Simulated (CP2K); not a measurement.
**BePd: equation of state with LDA**

Crystal: BePd.

```
Pd Be
1.0
     2.81300    0.00000    0.00000
     0.00000    2.81300    0.00000
     0.00000    0.00000    2.81300
Pd Be
1 1
Direct
  0.50000 0.50000 0.50000
  0.00000 0.00000 0.00000
```

| Property | Result |
| --- | --- |
| Program | CP2K 2026.2 |
| Task | equation of state |
| Functional | LDA |
| Potentials or basis | GTH_POTENTIALS Pd GTH-PADE-q18, Be GTH-PADE-q4; TZVP-MOLOPT-PBE-GTH basis |
| Density cutoff | 11565 eV |
| k mesh | 9 × 9 × 9 |
| Occupations | fermi-dirac, width 0.0259 eV |
| Spin | no spin polarisation |
| SCF solver | diagonalisation with k points |
| Quickstep method | GPW |
| EPS_DEFAULT | 1.0E-9 |
| EPS_SCF | 1.0E-6 |
| MAX_SCF | 100 |
| SCF_GUESS | ATOMIC |
| k points reduced by the point group | yes |
| Mesh centred on Gamma | yes |
| CHOLESKY | OFF |
| EPS_EIGVAL | 1.0E-7 |
| MIXING METHOD | BROYDEN_MIXING |
| MIXING ALPHA | 0.4 |
| NBUFFER | 8 |
| NGRIDS | 4 |
| Basis sets | Pd TZVP-MOLOPT-PBE-GTH-q18, Be TZVP-MOLOPT-PBE-GTH-q4 |
| Potentials | Pd GTH-PADE-q18 of GTH_POTENTIALS, Be GTH-PADE-q4 of GTH_POTENTIALS |
| ADDED_MOS | [13] |
| REL_CUTOFF (Ry) | 60 Ry |
| MIXING BETA (1/bohr) | 1.5 1/bohr |
| CUTOFF of the grids | 850 Ry |

The equilibrium volume is 10.61 Å³/atom. The bulk modulus is 213 GPa and the pressure derivative of the bulk modulus is 4.6.

Energy against volume, from the lowest point:
| volume (Å³/atom) | energy (meV/atom) |
| --- | --- |
| 10.462 | 1.18 |
| 10.684 | 0.00 |
| 10.907 | 4.80 |
| 11.130 | 14.90 |
| 11.352 | 29.75 |
| 11.575 | 48.81 |
| 11.797 | 71.59 |

All runs of the series together: 5.7 min on 1 thread of Arm Neoverse V1 (shared host).

Caveat: the basis of atomic orbitals isn't converged, which shifts pressures, moduli and gaps. LDA usually gives volumes a few per cent too small.
